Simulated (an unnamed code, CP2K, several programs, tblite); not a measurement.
Energy against volume for NaAsF6 (Fm-3m) from a database structure, at fixed shape and fractional coordinates, computed by several methods (PBE and r2SCAN, where shown, with plane waves in the unnamed code); the cell shown is that of r2SCAN. With free coordinates or axes held, a curve is too stiff, and on another method's shape its minimum isn't the method's own volume. The symmetry is Fm-3m (No. 225, cubic); a = 8.008 Å in the conventional setting, 16.05 Å³ an atom. Around Na lie 6 F at 2.27 Å; around As lie 6 F at 1.74 Å; around F lie 1 As at 1.74 Å and 1 Na at 2.27 Å. Spin-unpolarised throughout; all numbers are computed. Energies count from each curve's lowest point; fits are third-order Birch-Murnaghan.

```cif
data_structure
_symmetry_space_group_name_H-M 'P 1'
_symmetry_Int_Tables_number 1
_cell_length_a 5.6624
_cell_length_b 5.6624
_cell_length_c 5.6624
_cell_angle_alpha 60.000
_cell_angle_beta 60.000
_cell_angle_gamma 60.000
_cell_volume 128.37
loop_
_atom_site_label
_atom_site_type_symbol
_atom_site_fract_x
_atom_site_fract_y
_atom_site_fract_z
_atom_site_occupancy
Na1 Na 0.50000 0.50000 0.50000 1
As1 As 0.00000 0.00000 0.00000 1
F1 F 0.78321 0.78321 0.21679 1
F2 F 0.21679 0.78321 0.21679 1
F3 F 0.78321 0.21679 0.21679 1
F4 F 0.21679 0.21679 0.78321 1
F5 F 0.78321 0.21679 0.78321 1
F6 F 0.21679 0.78321 0.78321 1
```

Question: GFN1-xTB (tblite), on the shape of the cell shown, as a cluster of 32 atoms at the zone centre, gives

| V (Å³/atom) | E (meV/atom) |
| --- | --- |
| 14.121 | 62.59 |
| 15.084 | 19.81 |
| 16.047 | 1.24 |
| 17.010 | 0.00 |
| 17.972 | 11.37 |

What equilibrium volume and bulk modulus follow?

Answer: V₀ = 16.60 Å³ an atom and B₀ = 41 GPa.

r2SCAN, on the shape of its own relaxed cell:

| V (Å³/atom) | E (meV/atom) |
| --- | --- |
| 15.084 | 17.76 |
| 15.565 | 4.17 |
| 16.047 | 0.00 |
| 16.528 | 3.69 |
| 17.010 | 14.05 |

V₀ = 16.05 Å³ an atom and B₀ = 87 GPa.

Question: PBE/DZVP (CP2K), on the shape of the cell shown, gives
```csv
V (Å³/atom),E (meV/atom)
14.121,182.26
15.084,79.56
16.047,22.96
17.010,0.00
17.972,1.81
```
What equilibrium volume and bulk modulus follow?

Answer: V₀ = 17.40 Å³ an atom and B₀ = 65 GPa.

GFN2-xTB (tblite), on the shape of the cell shown, as a cluster of 32 atoms at the zone centre:
```
V (Å³/atom)  E (meV/atom)
     14.121         40.26
     15.084          8.28
     16.047          0.00
     17.010          8.46
     17.972         23.62
```
The points scatter about a smooth fit, so no fit is quoted.

light PBE (260 eV, its own mesh), on the shape of the cell shown:
```tsv
V (Å³/atom)	E (meV/atom)
14.763	107.03
15.405	144.58
16.047	15.51
16.689	125.68
17.331	101.02
17.972	0.00
```
The points scatter about a smooth fit, as a low cutoff and a light mesh can make them, so no fit is quoted.

Wall-clock times, where recorded: PBE single point in the unnamed code (6 runs, 8 atoms), 0.45 to 0.78 s each on 2 threads; r2SCAN single point in the unnamed code (5 runs, 8 atoms), 3.3 to 3.7 s each on 2 threads. They ran on Arm Neoverse V2. The times give a sense of scale, and aren't a controlled comparison. The hosts were shared with other jobs. The unnamed code was a development build.
